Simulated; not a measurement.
**Relaxation of MnAl**

Level of theory: DFT PBE, scalar-relativistic, plane waves, PAW. Settings: 420 eV cutoff, 14×14×14 k-mesh, Gaussian smearing of 0.10 eV, collinear spin.

What was changed: relaxed at 25 GPa.

Other phases may be more stable at this pressure.

Input:

```yaml
crystal:
  lattice:
    - [2.8218509678, 0.0, 0.0]
    - [0.0, 2.8218509678, 0.0]
    - [0.0, 0.0, 2.8218509678]
  atoms:
    - { symbol: Mn, position: [0.5, 0.5, 0.5], spin: 1.95 }
    - { symbol: Al, position: [0.0, 0.0, 0.0] }
basis:
  ecutwfc: 420
kpoints:
  mp_grid: { grid: [14, 14, 14] }
hamiltonian:
  xc: pbe
scf:
  occupations: { method: gaussian, width: 0.1 }
output:
  forces: true
  stress: true
  eigenvalues: true
  populations: true
magnetization:
  spin_polarized: true
relax:
  adjacent_minimum: "off"
  f_tol: 0.008
  max_steps: 50
  cell: { stress_tol: 0.08, p_target: 25.0 }
```

F is the free energy. Steps run on the plane waves of an earlier cell, but the last one, and at times one on the way, on a freshly chosen basis, so a repeated geometry can differ a little in energy. The relaxation lowers the enthalpy F + PV at the target pressure, so F itself can rise.

Steps:

| step | F − F(1) (eV) | largest force component (eV/Å) | V (Å³/atom) | P (GPa) |
| --- | --- | --- | --- | --- |
| 1 | 0.0000 | 0.000 | 11.235 | 25.66 |
| 2 | -0.0068 | 0.000 | 11.256 | 25.18 |
| 3 | -0.0093 | 0.000 | 11.265 | 25.00 |
| 4 | -0.0094 | 0.000 | 11.265 | 25.00 |

Relaxed structure:

```
CELL_PARAMETERS angstrom
2.82433 0.00000 0.00000
0.00000 2.82433 0.00000
0.00000 0.00000 2.82433
ATOMIC_POSITIONS crystal
Mn 0.50000 0.50000 0.50000
Al 0.00000 0.00000 0.00000
```

It takes space group Pm-3m (No. 221, cubic). The conventional cell has a = 2.824 Å, b = 2.824 Å, c = 2.824 Å, α = 90.00°, β = 90.00°, γ = 90.00°. Mn (site symmetry m-3m) has 8 Al at 2.45 Å as nearest neighbours. Around Al (site symmetry m-3m) lie 8 Mn at 2.45 Å.

The run converged. The run took about 22 core-seconds.